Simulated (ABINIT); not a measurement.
# WO3 (Pm-3m) in ABINIT: equation of state

How stiff is WO3 in PBE, and what volume does it want? The cell is scaled to several volumes.

All numbers are computed with ABINIT 10.8.3 (patched build); they aren't measurements. Logs are shortened: lines on timing, memory, paths and dates and some standing lists are left out, and cuts for length are marked. The log counts tension as positive stress, the text compression.

**1. The structure**

The structure is cubic, space group Pm-3m (No. 221). The conventional cell has a = 3.806 Å, b = 3.806 Å, c = 3.806 Å, α = 90.00°, β = 90.00°, γ = 90.00°. Around W (site symmetry m-3m) lie 6 O at 1.90 Å. O (site symmetry 4/mmm) is surrounded by 2 W at 1.90 Å.

The cell comes from a database or a generator and needn't be the stable form of this composition.

**2. Equation of state, PBE**

File run.abi:

```
ndtset 7
getwfk -1
scalecart1 3*0.9795861087
scalecart2 3*0.9864848297
scalecart3 3*0.9932883884
scalecart4 3*1.0000000000
scalecart5 3*1.0066227096
scalecart6 3*1.0131594038
scalecart7 3*1.0196128224

pp_dirpath "./"
pseudos "W.GGA_PBE-JTH.xml, O.GGA_PBE-JTH.xml"

acell 3.80620475 3.80620475 3.80620475 Angstrom
rprim
     1.0000000000     0.0000000000     0.0000000000
     0.0000000000     1.0000000000     0.0000000000
     0.0000000000     0.0000000000     1.0000000000
ntypat 2
znucl 74 8
natom 4
typat 1 2 2 2
xred
     0.0000000000     0.0000000000     0.0000000000
     0.5000000000     0.0000000000     0.0000000000
     0.0000000000     0.5000000000     0.0000000000
     0.0000000000     0.0000000000     0.5000000000

ecut 23.0
pawecutdg 45.0
pawovlp 30

kptopt 1
ngkpt 7 7 7
nshiftk 1
shiftk 0.0 0.0 0.0

ixc 11

nband 20
occopt 3
tsmear 0.05 eV

nstep 100
tolvrs 1.0e-9

iomode 3
prtwf 1
prtden 0
prteig 0
prtebands 0
enunit 2
```

Potentials or basis: JTH PAW PBE v2.0.

Run with:

```bash
abinit run.abi > log 2>&1
```

run.abo:

```text
.Version 10.8.3 of ABINIT
 DATASET    1 : space group Pm -3 m (#221); Bravais cP (primitive cubic)
================================================================================
 Values of the parameters that define the memory need for DATASET  1.
     intxc =       0    ionmov =       0      iscf =      17    lmnmax =      18
     lnmax =       6     mgfft =      32  mpssoang =       3    mqgrid =    3001
     natom =       4  nloc_mem =       2    nspden =       1   nspinor =       1
    nsppol =       1      nsym =      48    n1xccc =       1    ntypat =       2
    occopt =       3   xclevel =       2
       mpw =        1861          nfft =       32768          nkpt =          20
 PAW method is used; the additional fine FFT grid is defined by:
   mgfftf=        45    nfftf =     91125
================================================================================
================================================================================
[... 71 lines left out ...]
 DATASET    7 : space group Pm -3 m (#221); Bravais cP (primitive cubic)
================================================================================
 Values of the parameters that define the memory need for DATASET  7.
     intxc =       0    ionmov =       0      iscf =      17    lmnmax =      18
     lnmax =       6     mgfft =      32  mpssoang =       3    mqgrid =    3001
     natom =       4  nloc_mem =       2    nspden =       1   nspinor =       1
    nsppol =       1      nsym =      48    n1xccc =       1    ntypat =       2
    occopt =       3   xclevel =       2
       mpw =        2095          nfft =       32768          nkpt =          20
 PAW method is used; the additional fine FFT grid is defined by:
   mgfftf=        48    nfftf =    110592
================================================================================
================================================================================

--------------------------------------------------------------------------------
------------- Echo of variables that govern the present computation ------------
--------------------------------------------------------------------------------
 -outvars: echo values of preprocessed input variables --------
            acell      7.1926845566E+00  7.1926845566E+00  7.1926845566E+00 Bohr
              amu      1.83850000E+02  1.59994000E+01
             ecut      2.30000000E+01 Hartree
           enunit           2
           getwfk          -1
              ixc          11
           jdtset        1    2    3    4    5    6    7
         kptrlatt        7    0    0      0    7    0      0    0    7
          kptrlen1     4.93209771E+01
          kptrlen2     4.96683194E+01
          kptrlen3     5.00108704E+01
          kptrlen4     5.03487919E+01
          kptrlen5     5.06822373E+01
          kptrlen6     5.10113520E+01
          kptrlen7     5.13362738E+01
            natom           4
            nband          20
           ndtset           7
            ngfft          32      32      32
          ngfftdg1         45      45      45
          ngfftdg2         45      45      45
          ngfftdg3         45      45      45
          ngfftdg4         45      45      45
          ngfftdg5         45      45      45
          ngfftdg6         48      48      48
          ngfftdg7         48      48      48
             nkpt          20
            nstep         100
             nsym          48
           ntypat           2
           occopt           3
        pawecutdg      4.50000000E+01 Hartree
          pawovlp      3.0000000000E+01
         pawxcdev           0
           prtden           0
        prtebands           0
           prteig           0
            rprim1     9.7958610870E-01  0.0000000000E+00  0.0000000000E+00
                       0.0000000000E+00  9.7958610870E-01  0.0000000000E+00
                       0.0000000000E+00  0.0000000000E+00  9.7958610870E-01
            rprim2     9.8648482970E-01  0.0000000000E+00  0.0000000000E+00
                       0.0000000000E+00  9.8648482970E-01  0.0000000000E+00
                       0.0000000000E+00  0.0000000000E+00  9.8648482970E-01
            rprim3     9.9328838840E-01  0.0000000000E+00  0.0000000000E+00
                       0.0000000000E+00  9.9328838840E-01  0.0000000000E+00
                       0.0000000000E+00  0.0000000000E+00  9.9328838840E-01
            rprim4     1.0000000000E+00  0.0000000000E+00  0.0000000000E+00
                       0.0000000000E+00  1.0000000000E+00  0.0000000000E+00
                       0.0000000000E+00  0.0000000000E+00  1.0000000000E+00
            rprim5     1.0066227096E+00  0.0000000000E+00  0.0000000000E+00
                       0.0000000000E+00  1.0066227096E+00  0.0000000000E+00
                       0.0000000000E+00  0.0000000000E+00  1.0066227096E+00
            rprim6     1.0131594038E+00  0.0000000000E+00  0.0000000000E+00
                       0.0000000000E+00  1.0131594038E+00  0.0000000000E+00
                       0.0000000000E+00  0.0000000000E+00  1.0131594038E+00
            rprim7     1.0196128224E+00  0.0000000000E+00  0.0000000000E+00
                       0.0000000000E+00  1.0196128224E+00  0.0000000000E+00
                       0.0000000000E+00  0.0000000000E+00  1.0196128224E+00
          spgroup         221
           tolvrs      1.00000000E-09
           tsmear      1.83746611E-03 Hartree
            typat      1  2  2  2
           useylm           1
           xangst1     0.0000000000E+00  0.0000000000E+00  0.0000000000E+00
                       1.8642526500E+00  0.0000000000E+00  0.0000000000E+00
                       0.0000000000E+00  1.8642526500E+00  0.0000000000E+00
                       0.0000000000E+00  0.0000000000E+00  1.8642526500E+00
           xangst2     0.0000000000E+00  0.0000000000E+00  0.0000000000E+00
                       1.8773816223E+00  0.0000000000E+00  0.0000000000E+00
                       0.0000000000E+00  1.8773816223E+00  0.0000000000E+00
                       0.0000000000E+00  0.0000000000E+00  1.8773816223E+00
           xangst3     0.0000000000E+00  0.0000000000E+00  0.0000000000E+00
                       1.8903294910E+00  0.0000000000E+00  0.0000000000E+00
                       0.0000000000E+00  1.8903294910E+00  0.0000000000E+00
                       0.0000000000E+00  0.0000000000E+00  1.8903294910E+00
           xangst4     0.0000000000E+00  0.0000000000E+00  0.0000000000E+00
                       1.9031023750E+00  0.0000000000E+00  0.0000000000E+00
                       0.0000000000E+00  1.9031023750E+00  0.0000000000E+00
                       0.0000000000E+00  0.0000000000E+00  1.9031023750E+00
           xangst5     0.0000000000E+00  0.0000000000E+00  0.0000000000E+00
[... 24 lines left out ...]
                       3.5963422783E+00  0.0000000000E+00  0.0000000000E+00
                       0.0000000000E+00  3.5963422783E+00  0.0000000000E+00
                       0.0000000000E+00  0.0000000000E+00  3.5963422783E+00
            xcart5     0.0000000000E+00  0.0000000000E+00  0.0000000000E+00
                       3.6201598088E+00  0.0000000000E+00  0.0000000000E+00
                       0.0000000000E+00  3.6201598088E+00  0.0000000000E+00
                       0.0000000000E+00  0.0000000000E+00  3.6201598088E+00
            xcart6     0.0000000000E+00  0.0000000000E+00  0.0000000000E+00
                       3.6436679986E+00  0.0000000000E+00  0.0000000000E+00
                       0.0000000000E+00  3.6436679986E+00  0.0000000000E+00
                       0.0000000000E+00  0.0000000000E+00  3.6436679986E+00
            xcart7     0.0000000000E+00  0.0000000000E+00  0.0000000000E+00
                       3.6668767007E+00  0.0000000000E+00  0.0000000000E+00
                       0.0000000000E+00  3.6668767007E+00  0.0000000000E+00
                       0.0000000000E+00  0.0000000000E+00  3.6668767007E+00
             xred      0.0000000000E+00  0.0000000000E+00  0.0000000000E+00
                       5.0000000000E-01  0.0000000000E+00  0.0000000000E+00
                       0.0000000000E+00  5.0000000000E-01  0.0000000000E+00
                       0.0000000000E+00  0.0000000000E+00  5.0000000000E-01
            znucl       74.00000    8.00000

================================================================================

 chkinp: Checking input parameters for consistency, jdtset=   1.

 chkinp: Checking input parameters for consistency, jdtset=   2.
[... 40 lines left out ...]
 getcut: wavevector=  0.0000  0.0000  0.0000  ngfft=  45  45  45
         ecut(hartree)=     45.000   => boxcut(ratio)=   2.06799

--- Pseudopotential description ------------------------------------------------
- pspini: atom type   1  psp file is ./W.GGA_PBE-JTH.xml
 Pseudopotential format is: paw10
 basis_size (lnmax)=  6 (lmn_size= 18), orbitals=   0   0   1   1   2   2
 Spheres core radius: rc_sph= 2.41188978
 Shapefunction is BESSEL type: shapef(r,l)=aa(1,l)*jl(q(1,l)*r)+aa(2,l)*jl(q(2,l)*r)
 Radius for shape functions =  2.10354610
 Compensation charge density is not taken into account in XC energy/potential

- pspini: atom type   2  psp file is ./O.GGA_PBE-JTH.xml
 Pseudopotential format is: paw10
 basis_size (lnmax)=  4 (lmn_size=  8), orbitals=   0   0   1   1
 Spheres core radius: rc_sph= 1.41465230
 Shapefunction is SIN type: shapef(r)=[sin(pi*r/rshp)/(pi*r/rshp)]**2
 Radius for shape functions =  1.20231231
 Compensation charge density is not taken into account in XC energy/potential

   1.94714365E+03                                ecore*ucvol(ha*bohr**3)
--------------------------------------------------------------------------------

[... 1436 lines left out ...]
-Cartesian components of stress tensor (GPa)         [Pressure= -8.2140E+00 GPa]
- sigma(1 1)=  8.21399940E+00  sigma(3 2)=  0.00000000E+00
- sigma(2 2)=  8.21399940E+00  sigma(3 1)=  0.00000000E+00
- sigma(3 3)=  8.21399940E+00  sigma(2 1)=  0.00000000E+00

== END DATASET(S) ==============================================================
================================================================================

 -outvars: echo values of variables after computation  --------
            acell      7.1926845566E+00  7.1926845566E+00  7.1926845566E+00 Bohr
           etotal1    -1.1754990920E+02
           etotal2    -1.1755496867E+02
           etotal3    -1.1755841593E+02
           etotal4    -1.1756041516E+02
           etotal5    -1.1756112802E+02
           etotal6    -1.1756067642E+02
           etotal7    -1.1755917204E+02
            fcart1    -0.0000000000E+00 -0.0000000000E+00 -0.0000000000E+00
                      -0.0000000000E+00 -0.0000000000E+00 -0.0000000000E+00
                      -0.0000000000E+00 -0.0000000000E+00 -0.0000000000E+00
                      -0.0000000000E+00 -0.0000000000E+00 -0.0000000000E+00
            fcart2    -0.0000000000E+00 -0.0000000000E+00 -0.0000000000E+00
                      -0.0000000000E+00 -0.0000000000E+00 -0.0000000000E+00
                      -0.0000000000E+00 -0.0000000000E+00 -0.0000000000E+00
                      -0.0000000000E+00 -0.0000000000E+00 -0.0000000000E+00
            fcart3    -0.0000000000E+00 -0.0000000000E+00 -0.0000000000E+00
                      -0.0000000000E+00 -0.0000000000E+00 -0.0000000000E+00
[... 66 lines left out ...]
                       1.9031023750E+00  0.0000000000E+00  0.0000000000E+00
                       0.0000000000E+00  1.9031023750E+00  0.0000000000E+00
                       0.0000000000E+00  0.0000000000E+00  1.9031023750E+00
           xangst5     0.0000000000E+00  0.0000000000E+00  0.0000000000E+00
                       1.9157060694E+00  0.0000000000E+00  0.0000000000E+00
                       0.0000000000E+00  1.9157060694E+00  0.0000000000E+00
                       0.0000000000E+00  0.0000000000E+00  1.9157060694E+00
           xangst6     0.0000000000E+00  0.0000000000E+00  0.0000000000E+00
                       1.9281460676E+00  0.0000000000E+00  0.0000000000E+00
                       0.0000000000E+00  1.9281460676E+00  0.0000000000E+00
                       0.0000000000E+00  0.0000000000E+00  1.9281460676E+00
           xangst7     0.0000000000E+00  0.0000000000E+00  0.0000000000E+00
                       1.9404275839E+00  0.0000000000E+00  0.0000000000E+00
                       0.0000000000E+00  1.9404275839E+00  0.0000000000E+00
                       0.0000000000E+00  0.0000000000E+00  1.9404275839E+00
             xred      0.0000000000E+00  0.0000000000E+00  0.0000000000E+00
                       5.0000000000E-01  0.0000000000E+00  0.0000000000E+00
                       0.0000000000E+00  5.0000000000E-01  0.0000000000E+00
                       0.0000000000E+00  0.0000000000E+00  5.0000000000E-01
 Calculation completed.
```

Run time: 3 min. Hardware: 1 thread of Arm Neoverse V1, shared host; peak memory 0.16 GiB.

Results:

| Property | Result |
| --- | --- |
| Equilibrium volume | 14.09 Å³/atom |
| Bulk modulus | 232 GPa |
| Pressure derivative of the bulk modulus | 4.5 |

Energy against volume, from the lowest point:
```tsv
volume (Å³/atom)	energy (meV/atom)
12.958	76.32
13.234	41.90
13.510	18.45
13.785	4.85
14.061	0.00
14.337	3.07
14.612	13.31
```

Caveat: pressures at fixed basis lie under the slope of the energies; the atomic spheres overlap.
